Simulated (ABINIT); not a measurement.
Crystal: TePd.

```
Te Pd
1.0
     4.15210    0.00000    0.00000
    -2.07605    3.59582    0.00000
     0.00000    0.00000    5.67190
Te Pd
2 2
Cartesian
  2.0761 1.1986 4.2539
  0.0000 2.3972 1.4180
  0.0000 0.0000 2.8359
  0.0000 0.0000 0.0000
```

Base run:

| Item | Value |
| --- | --- |
| Program | ABINIT 10.8.3 (patched build) |
| Functional | LDA |
| Potentials or basis | JTH PAW LDA v2.0 |
| Cutoff | 626 eV |
| k mesh | 6 × 6 × 4 |
| Occupations | fermi-dirac, width 0.05 eV |
| Spin | no spin polarisation |

Its results: band gap on the k mesh none (metal or under the smearing width); pressure -2.6 GPa.

Task: The run is repeated on the same cell with these changes: k mesh from 6 × 6 × 4 to 3 × 3 × 2. What comes out?

Result: Band gap on the k mesh none (metal or under the smearing width); pressure -2.0 GPa.

Caveats: some runs use coarse meshes.

Of two timed runs behind this (LDA single point; inputs of 4 atoms), the shorter needed 37 s of wall time and the longer 2.2 min, on one thread of Arm Neoverse V1. Launch command: `abinit run.abi > log 2>&1`. The hosts were shared, so the times are rough.
